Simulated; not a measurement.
Runs of the program on WC (Qusongite). Symmetry: P-6m2, No. 187, hexagonal system. The conventional cell has a = 2.907 Å, b = 2.907 Å, c = 2.837 Å, α = 90.00°, β = 90.00°, γ = 120.00°. Around W (site symmetry -6m2) lie 6 C at 2.20 Å. Around C (site symmetry -6m2) lie 6 W at 2.20 Å.

```tsv
task	level	potentials or basis	spin	cell	k mesh	cutoff (eV)	gap on the mesh (eV)	pressure (GPa)
phonons	PBEsol	all-electron LAPW, scalar-relativistic	off	as given	7 × 7 × 7	358	none	-
band structure	PBEsol	all-electron LAPW, relativistic spinors	SOC, no magnetisation	as given	7 × 7 × 7	335	-	-3.4
relaxation of cell and atoms	BLYP+D3(BJ)	all-electron LAPW, scalar-relativistic	off	relaxed	10 × 10 × 9	-	-	0.0
band structure	PBEsol	all-electron LAPW, scalar-relativistic	off	as given	10 × 10 × 9	335	-	-3.4
band structure	r2SCAN	all-electron LAPW, scalar-relativistic	off	as given	10 × 10 × 9	335	-	1.5
band structure	RPBE	all-electron LAPW, scalar-relativistic	off	as given	10 × 10 × 9	334	-	10.1
elastic constants	LDA	all-electron LAPW, scalar-relativistic	off	as given	7 × 7 × 7	359	none	(a)
```

Alike in all rows: smearing fermi-dirac 0.05 eV; basis error allowed 0.001 eV/atom.

Question: Fill in the values left out.

Answer: (a) -9.4.

Caveats: the k mesh is thin for a metal, which can move the energy by tens of meV per atom (some runs); spin-orbit coupling is left out, which moves the levels of the heavy elements (some runs); a metal's response needs a denser mesh (some runs); the cell is more than 3 GPa from zero pressure, which shifts response properties (some runs); elastic constants of metals need much finer meshes, so these are rough (some runs).

A k mesh can miss the band edges, and rows without SOC leave out spin-orbit coupling on W.

A gap of «none» marks a metal or a gap under the smearing width.

Runs at the PBE level aren't shown here.

Wall-clock times: r2SCAN band structure (2 atoms), 31 s; PBEsol band structure (2 atoms), 33 s; RPBE band structure (2 atoms), 36 s; BLYP+D3(BJ) cell relaxation (2 atoms), 82 s; PBEsol phonon run, 93 s; PBEsol band structure with spin-orbit coupling (2 atoms), 2.3 min; LDA elastic-constant run (2 atoms), 5.9 min. They ran on one thread of various Arm Neoverse and Intel Xeon processors. Each time covers all that its run computed. The hosts were shared, and the program was a development build.
